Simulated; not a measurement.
Crystal: TiRh.

```xyz
2
Lattice="3.1152 0.0000 0.0000 0.0000 3.1152 0.0000 0.0000 0.0000 3.1152" Properties=species:S:1:pos:R:3 pbc="T T T"
Rh    0.0000    0.0000    0.0000
Ti    1.5576    1.5576    1.5576
```

The cell comes from a database or a generator and needn't be the stable form of this composition.

```yaml
Program: an electronic-structure code
Task: relaxation of cell and atoms
Functional: LDA
Potentials_or_basis: built-in PAW
Cutoff: "420 eV (not typed: the program's choice for these potentials)"
k_mesh: 9 × 9 × 9
Occupations: fermi-dirac, width 0.05 eV
Spin: no spin polarisation
```

At the start: volume 15.12 Å³/atom.

Question: Where does the relaxation end?

Answer: It ends after 5 steps and the volume is 14.11 Å³/atom (-6.6 %); space group Pm-3m (No. 221, to 0.05 Å).

The path:
| step | energy change (eV) | largest force (eV/Å) | volume (Å³) |
| --- | --- | --- | --- |
| 1 | 0.0000 | 0.0000 | 30.23 |
| 2 | -0.0866 | 0.0000 | 28.44 |
| 3 | -0.0877 | 0.0000 | 28.20 |
| 4 | -0.0877 | 0.0000 | 28.23 |
| 5 | -0.0870 | 0.0000 | 28.23 |

Final structure:
```yaml
crystal:
  lattice:
    - [3.04487, 0.00000, 0.00000]
    - [0.00000, 3.04487, 0.00000]
    - [0.00000, 0.00000, 3.04487]
  atoms:
    - { symbol: Rh, position: [0.00000, 0.00000, 0.00000] }
    - { symbol: Ti, position: [0.50000, 0.50000, 0.50000] }
```

Caveat: the plane-wave basis is chosen anew once the cell has moved, so the energies of steps on either side of that aren't comparable; the PAW data sets come from PBE, with cores solved anew for the run's functional, which leaves a small shift of forces and pressure.

The LDA cell relaxation behind this (2 atoms in its input) took 5.3 s (wall time) on 2 threads of Arm Neoverse V1, with a peak memory of 0.31 GiB. The command was `dft run input.yaml --threads 2 --pin off --max-ram 5632MiB --backend cpu --events-out ev --progress --plain --runs-dir out`. The host was shared with other jobs. The program was a development build.
